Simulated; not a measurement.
# Sensitivity of the gradients in SiO2 to the input

Cell: an entry of the Crystallography Open Database (COD; perhaps a calculated or model structure), its atoms then relaxed with PBE in this cell.

```
CELL_PARAMETERS angstrom
7.09000 0.00000 0.00000
0.00000 7.22000 0.00000
0.00000 0.00000 7.30000
ATOMIC_POSITIONS crystal
Si 0.50014 0.49964 0.46047
Si 0.99986 0.50036 0.96047
Si 0.49986 0.99964 0.03953
Si 0.00014 0.00036 0.53953
Si 0.70823 0.75035 0.74955
Si 0.79177 0.24965 0.24955
Si 0.29177 0.25035 0.75045
Si 0.20823 0.74965 0.25045
O 0.57682 0.67010 0.58529
O 0.92318 0.32990 0.08529
O 0.42318 0.17010 0.91471
O 0.07682 0.82990 0.41471
O 0.16572 0.08022 0.67152
O 0.33428 0.91978 0.17152
O 0.83428 0.58022 0.82848
O 0.66572 0.41978 0.32848
O 0.07563 0.66999 0.08679
O 0.42437 0.33001 0.58679
O 0.92437 0.16999 0.41321
O 0.57563 0.83001 0.91321
O 0.66630 0.07890 0.17097
O 0.83370 0.92110 0.67097
O 0.33370 0.57890 0.32903
O 0.16630 0.42110 0.82903
```

Atoms are numbered from 1 in the order listed; like atoms form one site, named after its first atom.

Reference run. The numbers come from a DFT calculation (PBE, plane waves and PAW (field gradients read without the response of the frozen cores, which leaves them typically 4 to 6 % off), scalar-relativistic, 420 eV cutoff, Γ-centred 3×3×3 k-points, Fermi–Dirac smearing 0.02 eV).

Task: The input is changed as follows: `total_charge`: not typed → 1; `scf.convergence.dr2_threshold`: not typed → 1e-05. What happens to V_zz (10²¹ V/m²) and η?

Result: 

```json
{"site": "Si1", "atom": "1", "V_zz reference": "0.49", "η reference": "0.17", "V_zz changed": "0.48", "η changed": "0.13"}
{"site": "Si5", "atom": "5", "V_zz reference": "0.35", "η reference": "0.88", "V_zz changed": "0.35", "η changed": "0.84"}
{"site": "O9", "atom": "9", "V_zz reference": "10.37", "η reference": "0.09", "V_zz changed": "9.53", "η changed": "0.06"}
{"site": "O13", "atom": "13", "V_zz reference": "10.37", "η reference": "0.12", "V_zz changed": "9.52", "η changed": "0.06"}
{"site": "O21", "atom": "21", "V_zz reference": "10.36", "η reference": "0.12", "V_zz changed": "9.51", "η changed": "0.06"}
```

The largest change of V_zz is on O21, from 10.36 to 9.51. In per cent, |V_zz| changes by -8 on O (all sites that start above 2). The changed cell holds a charge of +1 on a uniform background, so it isn't the neutral crystal. It has an odd number of electrons and no spin polarisation, so the extra carrier is shared by both spins and spread out, where a real one carries spin and can localise. The gap no longer holds the Fermi energy in the changed run, so its gradients also hang on the k-mesh and the smearing. New warnings: force scf threshold loose. In the changed run the SCF threshold is loose, so its values aren't converged ones.

Run times: of two timed runs behind this (inputs of 24 atoms), the shorter needed 32 s of wall time and the longer 4 min, on one thread of Intel Xeon Platinum 8259CL (Skylake/Cascade Lake). Launch command: `dft run input.yaml --threads 1 --pin off --max-ram 3072MiB --backend cpu --events-out ev --progress --plain --runs-dir out`. The hosts were shared, so the times are rough. The program was a development build.
